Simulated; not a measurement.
Structure: a 7-atom cell of Nb2O5 (C2/m) from a materials database, at its r2SCAN minimum. The symmetry is C2/m (No. 12, monoclinic); a = 12.895 Å, b = 3.824 Å, c = 3.983 Å, β = 90.7° in the conventional setting, 14.03 Å³ an atom. Around Nb lie 6 O at 1.77–2.21 Å; around O lie 2 Nb at 1.77–2.21 Å; around O lie 2 Nb at 1.90 Å; around O lie 3 Nb at 1.99–2.20 Å.

The questions ask for values computed with an electronic-structure code on this geometry. No magnetic order and no zero-point or thermal motion.

Question: What gap does PBE give, and where are the band edges?

Answer: With PBE the valence top lies at L₂ and the conduction bottom at Y₂, 2.33 eV higher; the smallest vertical gap, at L₂, is 2.96 eV.

Question: Estimate the gap with PBE+SOC on 8×8×6.

Answer: With PBE+SOC the valence top lies at L₂ and the conduction bottom at Y₂, 2.33 eV higher; the smallest vertical gap, at L₂, is 2.96 eV. The gap differs by 0.00 eV from PBE's.

Question: How does the gap change from PBE to r2SCAN (8×8×6)?

Answer: With r2SCAN the valence top lies at L₂ and the conduction bottom at Y₂, 2.73 eV higher; the smallest vertical gap, at L₂, is 3.36 eV. The gap differs by +0.40 eV from PBE's.

Question: What does HSE06 give for the gap (4×4×4 mesh)?

Answer: The HSE06 gap is indirect, 3.72 eV (L₂ to Y₂), below the direct gap of 4.43 eV at L₂. The gap differs by +1.39 eV from PBE's.

Question: What does PBE0 give for the gap (4×4×4 mesh)?

Answer: The PBE0 gap is indirect, 4.48 eV (L₂ to Y₂), below the direct gap of 5.20 eV at L₂. The gap differs by +2.15 eV from PBE's.

Question: Roughly how does the cost of the PBE+SOC run (8×8×6) compare with r2SCAN's (8×8×6)?

Answer: About 4 times as much (4 core-minutes against 60 core-seconds, on 4 threads of Arm Neoverse V1 (shared host)).

Question: What do these levels agree on?

Answer: r2SCAN covers 29 % of the step from PBE to HSE06, while HSE06 needs about 5 times r2SCAN's rough cost (on a coarser mesh). For gaps to 0.1 eV, spin-orbit coupling (up to 0.01 eV here) can be left out. Among these functionals the gap stays indirect.

Only the levels marked +SOC include spin-orbit coupling.
